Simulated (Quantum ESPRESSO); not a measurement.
Runs of Quantum ESPRESSO 7.5 on TaC. It takes space group Fm-3m (No. 225, cubic). Conventional cell: a = 4.446 Å, b = 4.446 Å, c = 4.446 Å, α = 90.00°, β = 90.00°, γ = 90.00°. Ta (site symmetry m-3m) is surrounded by 6 C at 2.22 Å. C (site symmetry m-3m) is surrounded by 6 Ta at 2.22 Å. 

| level | k mesh | form of the LDA correlation | SCF threshold | symmetry | gap on the mesh (eV) | pressure (GPa) |
| --- | --- | --- | --- | --- | --- | --- |
| LDA | 10 × 10 × 10 | PZ81 | 4e-10 Ry | - | none | -12.3 |
| HLE16 | 10 × 10 × 10 | - | 4e-10 Ry | - | none | -48.7 |
| PBEsol | 10 × 10 × 10 | - | 4e-10 Ry | - | none | (a) |
| RPBE | 10 × 10 × 10 | - | 4e-10 Ry | - | none | (c) |
| rSCAN | 8 × 8 × 8 | - | 1e-08 Ry | off | none | (b) |
| r2SCAN | 8 × 8 × 8 | - | 1e-08 Ry | off | none | -6.5 |
| optB88-vdW | 10 × 10 × 10 | - | 4e-10 Ry | - | none | 1.9 |
| AM05 | 10 × 10 × 10 | - | 4e-10 Ry | - | none | -3.7 |
| SCAN | 8 × 8 × 8 | - | 1e-08 Ry | off | none | -8.5 |

Alike in all rows: task band structure; potentials or basis SG15 PBE 1.2; no spin polarisation; cell as given; cutoff (eV) 1197; smearing fermi-dirac 0.05 eV.

**Question.** Fill in the values left out.

**Answer.** (a) -2.4; (b) -8.0; (c) 13.7.

Caveats: the potentials were made for another functional, which shifts forces and pressure; spin-orbit coupling is left out, which moves the levels of the heavy elements; the cell as given lies far from equilibrium (some runs); the potentials were made for a functional far from this one (some runs).

A k mesh can miss the band edges, and the runs leave out spin-orbit coupling on Ta.

A gap of «none» marks a metal or a gap under the smearing width.

Runs at the PBE level aren't shown here.

Time and hardware: 9 timed runs behind this (inputs of 2 atoms) needed 46 s to 8.3 min of wall time each (median 49 s), on one thread of AMD EPYC 7B13 (Zen 3). Among them: HLE16 band structure, 46 s; AM05 band structure, 47 s; PBEsol band structure, 47 s; optB88-vdW band structure, 3.5 min; SCAN band structure, 7.7 min; rSCAN band structure, 8.3 min. The times give a sense of scale, and aren't a controlled comparison. The hosts were shared with other jobs.
